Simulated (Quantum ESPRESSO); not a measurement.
Runs of Quantum ESPRESSO 7.5 on CaF2 (Fluorite). Symmetry: Fm-3m, No. 225, cubic system. The conventional cell has a = 5.462 Å, b = 5.462 Å, c = 5.462 Å, α = 90.00°, β = 90.00°, γ = 90.00°. Ca (site symmetry m-3m) has 8 F at 2.37 Å as nearest neighbours. F (site symmetry -43m) has 4 Ca at 2.37 Å as nearest neighbours. 

```tsv
task	level	potentials or basis	cell	k mesh	cutoff (eV)	smearing	share of exact exchange	q mesh for exact exchange	cutoff for exact exchange	SCF threshold	iterations	mesh quality	gap on the mesh (eV)	pressure (GPa)
Wannier functions	LDA	JTH 2.0 LDA	as given	5 × 5 × 5	490	fermi-dirac 0.05 eV	-	-	-	6e-10 Ry	0	not flagged	(a)	-
energy-loss spectrum	PBEsol	PseudoDojo 0.4 SR PBEsol stringent	as given	4 × 4 × 4, shifted	1143	fermi-dirac 0.05 eV	-	-	-	6e-10 Ry	300	coarse	-	-2.2
Berry-phase polarisation	revPBE	GBRV 1.5 PBE	atoms moved at random, drawn with an rms of 0.05 Å	4 × 4 × 4	612	fermi-dirac 0.05 eV	-	-	-	6e-10 Ry	-	coarse	7.58	5.5
phonons	PBEsol	GBRV 1.5 PBEsol	relaxed	4 × 4 × 4, shifted	612	fermi-dirac 0.05 eV	-	-	-	6e-10 Ry	-	coarse	-	0.0
energy-loss spectrum	LDA	PseudoDojo 0.4.1 SR LDA standard	as given	4 × 4 × 4, shifted	1143	fermi-dirac 0.05 eV	-	-	-	6e-10 Ry	200	coarse	-	-6.7
single point	PBE	SG15 PBE 1.2	as given	4 × 4 × 4	952	fermi-dirac 0.05 eV	-	-	-	6e-10 Ry	-	coarse	7.33	-
```

Alike in all rows: no spin polarisation.

**Question.** Estimate the missing entries.

**Answer.** (a) 6.97.

Caveats: some runs use coarse meshes; the Lanczos chain is short for so many electrons, so humps in the spectrum may be artefacts (some runs); the cutoff is low for these files, which shifts pressure and relaxed volume (some runs); the potentials were made for another functional, which shifts forces and pressure (some runs).

A k mesh can miss the band edges.

Run times: 6 timed runs behind this needed 5.6 s to 13 min of wall time each (median 91 s), on one thread of Arm Neoverse V1 or Intel Xeon Platinum 8488C (Sapphire Rapids). Among them: PBE single point (3 atoms), 5.6 s; PBEsol phonon run, 94 s. This isn't a like-for-like benchmark. The hosts were shared, so the times are rough.
